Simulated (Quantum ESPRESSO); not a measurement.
# SrFeO3 (Pm-3m) in Quantum ESPRESSO: phonons with LDA

Aim: the phonons of SrFeO3 with LDA.

All numbers are computed with Quantum ESPRESSO 7.5; they aren't measurements. Logs are shortened: lines on timing, memory, paths and dates and some standing lists are left out, and cuts for length are marked.

### Step 1. Starting point

Symmetry: Pm-3m, No. 221, cubic system. The conventional cell has a = 3.829 Å, b = 3.829 Å, c = 3.829 Å, α = 90.00°, β = 90.00°, γ = 90.00°. Around Sr (site symmetry m-3m) lie 12 O at 2.71 Å. Fe (site symmetry m-3m) has 6 O at 1.91 Å as nearest neighbours. O (site symmetry 4/mmm) is surrounded by 2 Fe at 1.91 Å.

The cell is a database's computed one.

### Step 2. Phonons, LDA, collinear spin, ferromagnetic start

Contents of pw.in:

```
&CONTROL
  calculation = 'scf'
  prefix = 'pwscf'
  outdir = './tmp'
  pseudo_dir = './pseudo'
  tprnfor = .true.
  tstress = .true.
  disk_io = 'low'
/
&SYSTEM
  ibrav = 0
  nat = 5
  ntyp = 3
  ecutwfc = 54
  ecutrho = 324
  nbnd = 34
  occupations = 'smearing'
  smearing = 'mp'
  degauss = 0.01999163
  nspin = 2
  starting_magnetization(1) = 0
  starting_magnetization(2) = 0.1875
  starting_magnetization(3) = 0
/
&ELECTRONS
  conv_thr = 1d-09
  electron_maxstep = 120
  mixing_beta = 0.3
/
ATOMIC_SPECIES
Sr    87.6200 Sr.LDA_PW-JTH.UPF
Fe    55.8450 Fe.LDA_PW-JTH.UPF
O     15.9990 O.LDA_PW-JTH.UPF
CELL_PARAMETERS angstrom
   3.8288137933    0.0000000000    0.0000000000
   0.0000000000    3.8288137933    0.0000000000
   0.0000000000    0.0000000000    3.8288137933
ATOMIC_POSITIONS crystal
Sr     0.0000000000    0.0000000000    0.0000000000
Fe     0.5000000000    0.5000000000    0.5000000000
O      0.5000000000    0.5000000000    0.0000000000
O      0.5000000000    0.0000000000    0.5000000000
O      0.0000000000    0.5000000000    0.5000000000
K_POINTS automatic
5 5 5 0 0 0
```

Contents of relax.in:

```
&CONTROL
  calculation = 'vc-relax'
  prefix = 'pwscf'
  outdir = './tmp'
  pseudo_dir = './pseudo'
  tprnfor = .true.
  tstress = .true.
  disk_io = 'low'
  nstep = 40
  forc_conv_thr = 0.0001
  etot_conv_thr = 1d-06
/
&SYSTEM
  ibrav = 0
  nat = 5
  ntyp = 3
  ecutwfc = 54
  ecutrho = 324
  nbnd = 34
  occupations = 'smearing'
  smearing = 'mp'
  degauss = 0.01999163
  nspin = 2
  starting_magnetization(1) = 0
  starting_magnetization(2) = 0.1875
  starting_magnetization(3) = 0
/
&ELECTRONS
  conv_thr = 1d-09
  electron_maxstep = 120
  mixing_beta = 0.3
/
&IONS
  ion_dynamics = 'bfgs'
/
&CELL
  cell_dynamics = 'bfgs'
  press = 0
  press_conv_thr = 0.2
/
ATOMIC_SPECIES
Sr    87.6200 Sr.LDA_PW-JTH.UPF
Fe    55.8450 Fe.LDA_PW-JTH.UPF
O     15.9990 O.LDA_PW-JTH.UPF
CELL_PARAMETERS angstrom
   3.8288137933    0.0000000000    0.0000000000
   0.0000000000    3.8288137933    0.0000000000
   0.0000000000    0.0000000000    3.8288137933
ATOMIC_POSITIONS crystal
Sr     0.0000000000    0.0000000000    0.0000000000
Fe     0.5000000000    0.5000000000    0.5000000000
O      0.5000000000    0.5000000000    0.0000000000
O      0.5000000000    0.0000000000    0.5000000000
O      0.0000000000    0.5000000000    0.5000000000
K_POINTS automatic
5 5 5 0 0 0
```

Contents of scf2.in:

```
&CONTROL
  calculation = 'scf'
  prefix = 'pwscf'
  outdir = './tmp'
  pseudo_dir = './pseudo'
  tprnfor = .true.
  tstress = .true.
  disk_io = 'low'
/
&SYSTEM
  ibrav = 0
  nat = 5
  ntyp = 3
  ecutwfc = 54
  ecutrho = 324
  nbnd = 34
  occupations = 'smearing'
  smearing = 'mp'
  degauss = 0.01999163
  nspin = 2
  starting_magnetization(1) = 0
  starting_magnetization(2) = 0.1875
  starting_magnetization(3) = 0
/
&ELECTRONS
  conv_thr = 1d-13
  electron_maxstep = 120
  mixing_beta = 0.3
  startingpot = 'file'
  startingwfc = 'file'
/
ATOMIC_SPECIES
Sr    87.6200 Sr.LDA_PW-JTH.UPF
Fe    55.8450 Fe.LDA_PW-JTH.UPF
O     15.9990 O.LDA_PW-JTH.UPF
CELL_PARAMETERS angstrom
   3.7296261275    0.0000000000    0.0000000000
   0.0000000000    3.7296261275    0.0000000000
   0.0000000000    0.0000000000    3.7296261275
ATOMIC_POSITIONS crystal
Sr     0.0000000000    0.0000000000    0.0000000000
Fe     0.5000000000    0.5000000000    0.5000000000
O      0.5000000000    0.5000000000    0.0000000000
O      0.5000000000    0.0000000000    0.5000000000
O      0.0000000000    0.5000000000    0.5000000000
K_POINTS automatic
5 5 5 0 0 0
```

Contents of ph.in:

```
phonons of SrFeO3
&INPUTPH
  prefix = 'pwscf'
  outdir = './tmp'
  tr2_ph = 1d-18
  fildyn = 'dyn'
  niter_ph = 90
  alpha_mix(1) = 0.4
/
0.0000000000 0.0000000000 0.0000000000
```

Contents of dynmat.in:

```
&INPUT
  fildyn = 'dyn'
  asr = 'crystal'
  filout = 'dynmat.disp'
  fileig = 'dynmat.eig'
/
```

Potentials or basis: JTH 2.0 LDA.

Command:

```console
> OMP_NUM_THREADS=1 mpirun -n 4 pw.x -nk 2 -in pw.in > pw.out
> OMP_NUM_THREADS=1 mpirun -n 4 pw.x -nk 2 -in relax.in > relax.out
> OMP_NUM_THREADS=1 mpirun -n 4 pw.x -nk 2 -in scf2.in > scf2.out
> OMP_NUM_THREADS=1 mpirun -n 4 ph.x -nk 2 -in ph.in > ph.out
> OMP_NUM_THREADS=1 mpirun -n 1 dynmat.x -in dynmat.in > dynmat.out
```

pw.out:

```text
This program is part of the open-source Quantum ESPRESSO suite
     for quantum simulation of materials; please cite
         "P. Giannozzi et al., J. Phys.:Condens. Matter 21 395502 (2009);
         "P. Giannozzi et al., J. Phys.:Condens. Matter 29 465901 (2017);
         "P. Giannozzi et al., J. Chem. Phys. 152 154105 (2020);
     in publications or presentations arising from this work. More details at

     file Sr.LDA_PW-JTH.UPF: wavefunction(s)  5S 0P 4D 0D renormalized
     file Fe.LDA_PW-JTH.UPF: wavefunction(s)  3S 3P 0P 0D renormalized
     file O.LDA_PW-JTH.UPF: wavefunction(s)  0S 2P 0P renormalized
     Message from routine setup:
     using ibrav=0 with symmetry is DISCOURAGED, use correct ibrav instead

     K-points division:     npool     =       2
     Subspace diagonalization in iterative solution of the eigenvalue problem:
     a serial algorithm will be used

     --------------------
     sticks:   dense  smooth     PW     G-vecs:    dense   smooth      PW
     Min         676     442    130                18690    10168    1595
     Max         677     443    131                18695    10173    1596
     Sum        1353     885    261                37385    20341    3191

     Using Slab Decomposition

     bravais-lattice index     =            0
     lattice parameter (alat)  =       7.2354  a.u.
     unit-cell volume          =     378.7820 (a.u.)^3
     number of atoms/cell      =            5
     number of atomic types    =            3
     number of electrons       =        44.00
     number of Kohn-Sham states=           34
     kinetic-energy cutoff     =      54.0000  Ry
     charge density cutoff     =     324.0000  Ry
     scf convergence threshold =      1.0E-09
     mixing beta               =       0.3000
     number of iterations used =            8  plain     mixing
     Exchange-correlation= SLA PW NOGX NOGC
                           (   1   4   0   0   0   0   0)

     celldm(1)=   7.235409  celldm(2)=   0.000000  celldm(3)=   0.000000
     celldm(4)=   0.000000  celldm(5)=   0.000000  celldm(6)=   0.000000

     crystal axes: (cart. coord. in units of alat)
               a(1) = (   1.000000   0.000000   0.000000 )
               a(2) = (   0.000000   1.000000   0.000000 )
               a(3) = (   0.000000   0.000000   1.000000 )

     reciprocal axes: (cart. coord. in units 2 pi/alat)
               b(1) = (  1.000000  0.000000  0.000000 )
               b(2) = (  0.000000  1.000000  0.000000 )
               b(3) = (  0.000000  0.000000  1.000000 )

     PseudoPot. # 1 for Sr read from file:
     Sr.LDA_PW-JTH.UPF
     Pseudo is Projector augmented-wave + core cor, Zval = 10.0
     Generated using ATOMPAW code
     Shape of augmentation charge: SINC**2
     Using radial grid of 1068 points,  6 beta functions with:
                l(1) =   0
                l(2) =   0
                l(3) =   1
                l(4) =   1
                l(5) =   2
                l(6) =   2
     Q(r) pseudized with 0 coefficients

     PseudoPot. # 2 for Fe read from file:
     Fe.LDA_PW-JTH.UPF
     Pseudo is Projector augmented-wave + core cor, Zval = 16.0
     Generated using ATOMPAW code
     Shape of augmentation charge: SINC**2
     Using radial grid of 1038 points,  6 beta functions with:
                l(1) =   0
                l(2) =   0
                l(3) =   1
                l(4) =   1
                l(5) =   2
                l(6) =   2
     Q(r) pseudized with 0 coefficients

     PseudoPot. # 3 for O  read from file:
     O.LDA_PW-JTH.UPF
     Pseudo is Projector augmented-wave + core cor, Zval =  6.0
     Generated using ATOMPAW code
     Shape of augmentation charge: SINC**2
     Using radial grid of  943 points,  4 beta functions with:
                l(1) =   0
                l(2) =   0
                l(3) =   1
                l(4) =   1
     Q(r) pseudized with 0 coefficients

     atomic species   valence    mass     pseudopotential
     Sr               10.00    87.62000     Sr( 1.00)
     Fe               16.00    55.84500     Fe( 1.00)
     O                 6.00    15.99900     O ( 1.00)

     Starting magnetic structure
     atomic species   magnetization
     Sr              0.000
     Fe              0.188
     O               0.000

     48 Sym. Ops., with inversion, found

   Cartesian axes

     site n.     atom                  positions (alat units)
         1        Sr     tau(   1) = (   0.0000000   0.0000000   0.0000000  )
         2        Fe     tau(   2) = (   0.5000000   0.5000000   0.5000000  )
         3        O      tau(   3) = (   0.5000000   0.5000000   0.0000000  )
         4        O      tau(   4) = (   0.5000000   0.0000000   0.5000000  )
         5        O      tau(   5) = (   0.0000000   0.5000000   0.5000000  )

     number of k points=    10  Methfessel-Paxton smearing, width (Ry)=  0.0200
                       cart. coord. in units 2pi/alat
        k(    1) = (   0.0000000   0.0000000   0.0000000), wk =   0.0080000
        k(    2) = (   0.0000000   0.0000000   0.2000000), wk =   0.0480000
        k(    3) = (   0.0000000   0.0000000   0.4000000), wk =   0.0480000
        k(    4) = (   0.0000000   0.2000000   0.2000000), wk =   0.0960000
        k(    5) = (   0.0000000   0.2000000   0.4000000), wk =   0.1920000
        k(    6) = (   0.0000000   0.4000000   0.4000000), wk =   0.0960000
        k(    7) = (   0.2000000   0.2000000   0.2000000), wk =   0.0640000
        k(    8) = (   0.2000000   0.2000000   0.4000000), wk =   0.1920000
        k(    9) = (   0.2000000   0.4000000   0.4000000), wk =   0.1920000
        k(   10) = (   0.4000000   0.4000000   0.4000000), wk =   0.0640000

     Dense  grid:    37385 G-vectors     FFT dimensions: (  45,  45,  45)

     Smooth grid:    20341 G-vectors     FFT dimensions: (  36,  36,  36)

     Check: negative core charge=   -0.000003
     Generating pointlists ...
     new r_m :   0.2917 (alat units)  2.1104 (a.u.) for type    1
     new r_m :   0.2063 (alat units)  1.4923 (a.u.) for type    2
     new r_m :   0.2063 (alat units)  1.4923 (a.u.) for type    3

     Initial potential from superposition of free atoms

     starting charge      43.9750, renormalised to      44.0000
     Starting wfcs are   60 randomized atomic wfcs
     Checking if some PAW data can be deallocated...

     Self-consistent Calculation

     iteration #  1     ecut=    54.00 Ry     beta= 0.30
     Davidson diagonalization with overlap
     ethr =  1.00E-02,  avg # of iterations =  6.0

     total energy              =    -699.02943098 Ry
     estimated scf accuracy    <       3.61859041 Ry

     total magnetization       =     3.32 Bohr mag/cell
     absolute magnetization    =     3.36 Bohr mag/cell
[... 118 lines left out ...]
     total magnetization       =     3.07 Bohr mag/cell
     absolute magnetization    =     3.16 Bohr mag/cell

     iteration # 14     ecut=    54.00 Ry     beta= 0.30
     Davidson diagonalization with overlap
     ethr =  2.08E-11,  avg # of iterations =  1.8

     Magnetic moment per site  (integrated on atomic sphere of radius R)
     atom   1 (R=0.292)  charge=  7.5239  magn=  0.0114
     atom   2 (R=0.206)  charge= 12.8116  magn=  2.3648
     atom   3 (R=0.206)  charge=  5.2247  magn=  0.1275
     atom   4 (R=0.206)  charge=  5.2247  magn=  0.1275
     atom   5 (R=0.206)  charge=  5.2247  magn=  0.1275

     End of self-consistent calculation

 ------ SPIN UP ------------

          k = 0.0000 0.0000 0.0000 (  2517 PWs)   bands (ev):

   -78.1037 -44.4834 -44.4834 -44.4834 -21.8032  -7.6228  -6.0539  -6.0539
    -3.8611  -3.8611  -3.8611   6.2598   6.2598   6.2598   7.6744   7.6744
     7.6744   8.9445   8.9445   8.9445   9.0370   9.0370   9.6884   9.6884
     9.6884  15.8722  15.8722  16.9062  18.6638  18.6638  18.6638  21.6113
    27.3165  27.3165

          k = 0.0000 0.0000 0.2000 (  2533 PWs)   bands (ev):
[... 65 lines left out ...]
   -78.1035 -44.4855 -44.4855 -44.4855 -21.7227  -6.5428  -6.2483  -6.2483
    -4.0930  -4.0930  -3.9032   4.0604   4.6984   4.6984   5.5545   5.7224
     5.7224   9.8484   9.8484   9.9604  10.0245  10.0407  10.0407  13.4125
    13.4125  17.9469  18.0495  18.0495  20.2715  20.2715  21.4751  24.4552
    25.2050  25.2051

 ------ SPIN DOWN ----------

          k = 0.0000 0.0000 0.0000 (  2517 PWs)   bands (ev):

   -75.1669 -41.6487 -41.6487 -41.6487 -21.7914  -7.3826  -5.7750  -5.7750
    -3.8427  -3.8427  -3.8427   6.4657   6.4657   6.4657   9.2534   9.2534
     9.2534   9.9207   9.9207   9.9207  10.1328  10.1328  10.1328  11.3511
    11.3511  15.9409  15.9409  17.0498  18.8187  18.8187  18.8187  22.3196
    27.5617  27.5617

          k = 0.0000 0.0000 0.2000 (  2533 PWs)   bands (ev):
[... 65 lines left out ...]
   -75.1667 -41.6516 -41.6516 -41.6516 -21.7119  -6.3135  -6.0051  -6.0051
    -4.0624  -4.0624  -3.8640   4.2922   5.6917   5.6917   6.3970   6.6122
     6.6122  10.1791  10.1791  10.3557  12.0387  12.0731  12.0731  14.9228
    14.9228  18.0407  18.1445  18.1445  20.3267  20.3267  21.5690  24.6798
    25.3790  25.3790

     the Fermi energy is    11.0653 ev

!    total energy              =    -700.09516364 Ry
     total all-electron energy =      -700.095164 Ry
     estimated scf accuracy    <          6.0E-10 Ry
     smearing contrib. (-TS)   =      -0.00079404 Ry
     internal energy E=F+TS    =    -700.09436959 Ry

     The total energy is F=E-TS. E is the sum of the following terms:
     one-electron contribution =    -197.08500365 Ry
     hartree contribution      =     105.67171644 Ry
     xc contribution           =     -56.35678334 Ry
     ewald contribution        =    -271.43107296 Ry
     one-center paw contrib.   =    -280.89322609 Ry

     total magnetization       =     3.07 Bohr mag/cell
     absolute magnetization    =     3.16 Bohr mag/cell

     convergence has been achieved in  14 iterations

     Forces acting on atoms (cartesian axes, Ry/au):

     atom    1 type  1   force =     0.00000000    0.00000000    0.00000000
     atom    2 type  2   force =     0.00000000    0.00000000    0.00000000
     atom    3 type  3   force =     0.00000000    0.00000000    0.00000000
     atom    4 type  3   force =     0.00000000    0.00000000    0.00000000
     atom    5 type  3   force =     0.00000000    0.00000000    0.00000000

     Total force =     0.000000     Total SCF correction =     0.000000

     Computing stress (Cartesian axis) and pressure

          total   stress  (Ry/bohr**3)                   (kbar)     P=     -136.12
  -0.00092533   0.00000000   0.00000000         -136.12        0.00        0.00
   0.00000000  -0.00092533   0.00000000            0.00     -136.12        0.00
   0.00000000   0.00000000  -0.00092533            0.00        0.00     -136.12

=------------------------------------------------------------------------------=
   JOB DONE.
=------------------------------------------------------------------------------=
```

Wall time 27 min (4 MPI ranks of Intel Xeon at 2.50GHz (Skylake/Cascade Lake), shared host); peak memory 0.52 GiB.

What came out:

* Free energy: -9525.4581 eV
* Relaxed volume: 10.38 Å³/atom
* Relaxed cell: a = 3.730 Å, b = 3.730 Å, c = 3.730 Å, α = 90.00°, β = 90.00°, γ = 90.00°
* Space group after relaxing (to 0.05 Å): Pm-3m (No. 221)
* Pressure after relaxing: 0.0 GPa
* Band gap on the k mesh: none (metal or under the smearing width)
* Net moment: 3.08 μB per cell
* Absolute moment: 3.14 μB per cell
* Site moments: Sr +0.01; Fe +2.30; O +0.14 μB
* Valence electrons inside the program's atomic spheres: Sr 7.52; Fe 12.81; O 5.22
* Highest phonon frequency at Γ: 580 cm⁻¹

Step by step:
```csv
step,energy change (eV),largest force (eV/Å),pressure (GPa),volume (Å³)
1,0.0000,0.0000,-13.61,56.13
2,-0.1927,0.0000,-1.72,52.32
3,-0.1951,0.0000,0.25,51.82
4,-0.1951,0.0000,0.00,51.88
5,-0.1951,0.0000,0.00,51.88
```

Final structure:
```
CELL_PARAMETERS angstrom
3.72963 0.00000 0.00000
0.00000 3.72963 0.00000
0.00000 0.00000 3.72963
ATOMIC_POSITIONS crystal
Sr 0.00000 0.00000 0.00000
Fe 0.50000 0.50000 0.50000
O 0.50000 0.50000 0.00000
O 0.50000 0.00000 0.50000
O 0.00000 0.50000 0.50000
```

Phonon frequencies in cm⁻¹ (negative: imaginary):
```csv
q point,frequencies
"(0.000, 0.000, 0.000)",-5 -5 -5 178 178 178 275 275 275 284 284 284 580 580 580
```

Optical modes at Γ, degenerate ones joined:
| cm⁻¹ | components | symmetry | active in |
| --- | --- | --- | --- |
| 178 | 3 | T1u | IR |
| 275 | 3 | T2u | silent |
| 284 | 3 | T1u | IR |
| 580 | 3 | T1u | IR |

Caveat: the k mesh is coarse; the mesh is thin for the phonons of a metal; a cell with one magnetic atom can't hold antiferromagnetic order, which such compounds often take; semilocal functionals often make such compounds metallic where correlation or magnetic order opens a gap, which also shifts bond lengths.
